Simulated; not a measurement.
# LiNbO3: do energies and stresses tell the same story?

All numbers below come from DFT r2SCAN, scalar-relativistic, plane waves, PAW.

Plane waves to 500 eV, a k mesh through Γ of 6×6×6 on the computed 10-atom cell and Gaussian smearing (0.02 eV); no spin polarisation.

Relaxed cell: R-3, a = 5.209 Å, b = 5.209 Å, c = 14.216 Å, α = 90.00°, β = 90.00°, γ = 120.00°, 10 atoms in the primitive cell. This form isn't the usual stable structure of the compound.

Energies at zero smearing and pressures from the stress tensor, at volumes with shape and atoms relaxed:
```json
{"V (Å³/atom)": "9.799", "E − E(first) (meV/atom)": "0.00", "P (GPa)": "14.85"}
{"V (Å³/atom)": "10.133", "E − E(first) (meV/atom)": "-25.82", "P (GPa)": "10.06"}
{"V (Å³/atom)": "10.467", "E − E(first) (meV/atom)": "-42.53", "P (GPa)": "6.08"}
{"V (Å³/atom)": "10.801", "E − E(first) (meV/atom)": "-51.65", "P (GPa)": "2.77"}
{"V (Å³/atom)": "11.135", "E − E(first) (meV/atom)": "-54.46", "P (GPa)": "-0.01"}
{"V (Å³/atom)": "11.469", "E − E(first) (meV/atom)": "-52.04", "P (GPa)": "-2.26"}
{"V (Å³/atom)": "11.803", "E − E(first) (meV/atom)": "-45.28", "P (GPa)": "-4.15"}
{"V (Å³/atom)": "12.249", "E − E(first) (meV/atom)": "-30.81", "P (GPa)": "-6.16"}
```

Problem. Check P = −dE/dV between neighbouring volumes, and get the bulk modulus from the pressures alone.

Solution. With 1 eV/Å³ = 160.2 GPa:
```json
{"middle V (Å³/atom)": "9.966", "−ΔE/ΔV (GPa)": "12.386", "mean P (GPa)": "12.458"}
{"middle V (Å³/atom)": "10.300", "−ΔE/ΔV (GPa)": "8.011", "mean P (GPa)": "8.075"}
{"middle V (Å³/atom)": "10.634", "−ΔE/ΔV (GPa)": "4.374", "mean P (GPa)": "4.426"}
{"middle V (Å³/atom)": "10.968", "−ΔE/ΔV (GPa)": "1.349", "mean P (GPa)": "1.377"}
{"middle V (Å³/atom)": "11.302", "−ΔE/ΔV (GPa)": "-1.161", "mean P (GPa)": "-1.137"}
{"middle V (Å³/atom)": "11.636", "−ΔE/ΔV (GPa)": "-3.244", "mean P (GPa)": "-3.207"}
{"middle V (Å³/atom)": "12.026", "−ΔE/ΔV (GPa)": "-5.205", "mean P (GPa)": "-5.155"}
```

The two differ by 0.07 GPa at most. The mean of two end pressures misses the average over a step by about ΔV² P″/12, up to 0.07 GPa here; with that taken off 0.01 GPa remains. Around V = 11.135 Å³/atom, the two neighbours give B = −V ΔP/ΔV = 11.135 × 5.03 / 0.668 = 83.8 GPa, against B0 = 83.2 GPa from the Birch–Murnaghan fit of the energies.

Wall times with 10 atoms in the input, where recorded: r2SCAN cell relaxation, 48 s on 2 threads of AMD EPYC 7R43 (Zen 3); r2SCAN fixed-volume relaxation (7 runs), 65 to 96 s each on 2 threads of Intel Xeon Platinum 8488C (Sapphire Rapids); r2SCAN single point, 96 s on 2 threads of Intel Xeon Platinum 8488C (Sapphire Rapids). Launch command: `dft run input.yaml --threads 2 --pin off --max-ram 5120MiB --backend cpu --events-out ev --progress --plain --runs-dir out`. This isn't a like-for-like benchmark. The hosts were shared, so the times are rough. The program was a development build.
